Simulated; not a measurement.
# Random displacements in GaN

These are results of DFT PBE, scalar-relativistic, plane waves, PAW, not measurements. Cutoff 420 eV, Γ-centred 6×6×6 k-points, Gaussian smearing of 0.05 eV. No spin polarisation. Energies are free energies at this smearing, counted from the undisturbed cell; pressure is positive in compression.

Reference structure (as given, not relaxed at this level; this zinc-blende form isn't the usual structure):

```
Ga N
1.0
     4.50700    0.00000    0.00000
     0.00000   -4.50700    0.00000
     0.00000    0.00000   -4.50700
Ga N
4 4
Direct
  0.00000 0.50000 0.50000
  0.50000 0.00000 0.50000
  0.50000 0.50000 0.00000
  0.00000 0.00000 0.00000
  0.75000 0.75000 0.75000
  0.25000 0.25000 0.75000
  0.25000 0.75000 0.25000
  0.75000 0.25000 0.25000
```

After a displacement of all atoms with no net shift and a strain of the cell, the run gives ΔE = 171.3 meV/atom; stress (xx, yy, zz, yz, xz, xy; compression positive) (6.58, 9.74, 11.61, 2.21, -4.29, 2.03) GPa; gap on the mesh 1.34 eV.

```csv
atom,Fx (eV/Å),Fy,Fz
Ga1,-0.148,-3.132,0.798
Ga2,-2.603,-0.493,0.430
Ga3,-1.623,-0.245,-1.115
Ga4,4.353,3.098,1.960
N5,2.605,1.033,-0.490
N6,0.046,0.885,-1.628
N7,-0.809,0.752,1.086
N8,-1.821,-1.898,-1.041
```

(1) Which displacements (Å, in the unstrained cell) and strain were applied?

Answers

(1)
```csv
atom,ux,uy,uz
Ga1,0.08,0.14,-0.04
Ga2,0.13,0.03,0.04
Ga3,0.02,-0.03,0.04
Ga4,-0.21,-0.12,-0.03
N5,-0.11,-0.01,0.00
N6,0.06,0.03,0.05
N7,0.00,-0.04,-0.05
N8,0.03,-0.01,-0.01
```
Strain (Voigt, engineering shear): (0.0047, -0.0038, 0.0033, -0.0166, 0.0233, 0.0009).

Cost: 1 run of about 0.39 core-minutes, on Intel Xeon Platinum 8488C (Sapphire Rapids) (shared hosts).